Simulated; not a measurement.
Crystal: BaC2.

```xyz
3
Lattice="-2.2035 2.2035 3.6345 2.2035 -2.2035 3.6345 2.2035 2.2035 -3.6345" Properties=species:S:1:pos:R:3 pbc="T T T"
Ba    0.0000    0.0000    0.0000
C     0.0000    0.0000    3.0020
C     0.0000    0.0000    4.2670
```

The cell comes from a database or a generator and needn't be the stable form of this composition.

- Program: an electronic-structure code
- Task: relaxation of cell and atoms
- Functional: PBEsol
- Potentials or basis: built-in PAW earlier set
- Cutoff: 820 eV (not typed: the program's choice for these potentials)
- k mesh: 9 × 9 × 9
- Occupations: fermi-dirac, width 0.05 eV
- Spin: no spin polarisation

At the start: volume 23.53 Å³/atom.

Task: How do energy, volume and symmetry change on relaxing?

Result: It ends after 5 steps and the volume is 22.23 Å³/atom (-5.5 %); space group I4/mmm (No. 139, to 0.05 Å).

The path:
```tsv
step	energy change (eV)	largest force (eV/Å)	volume (Å³)
1	0.0000	0.0516	70.59
2	-0.0284	0.0876	67.14
3	-0.0288	0.0013	66.63
4	-0.0288	0.0008	66.68
5	-0.0288	0.0009	66.68
```

Final structure:
```
Ba C
1.0
    -2.15657    2.15657    3.58445
     2.15657   -2.15657    3.58445
     2.15657    2.15657   -3.58445
Ba C
1 2
Direct
  0.00000 0.00000 0.00000
  0.41200 0.41200 0.00000
  0.58800 0.58800 0.00000
```

Caveat: the plane-wave basis is chosen anew once the cell has moved, so the energies of steps on either side of that aren't comparable; the PAW data sets come from PBE, with cores solved anew for the run's functional, which leaves a small shift of forces and pressure.

Time and hardware: the PBEsol cell relaxation behind this (3 atoms in its input) took 32 s on 2 threads of Intel Xeon Platinum 8375C (Ice Lake), with a peak memory of 0.62 GiB. Launch command: `dft run input.yaml --threads 2 --pin off --max-ram 5632MiB --backend cpu --events-out ev --progress --plain --runs-dir out`. The host was shared with other jobs. The program was a development build.
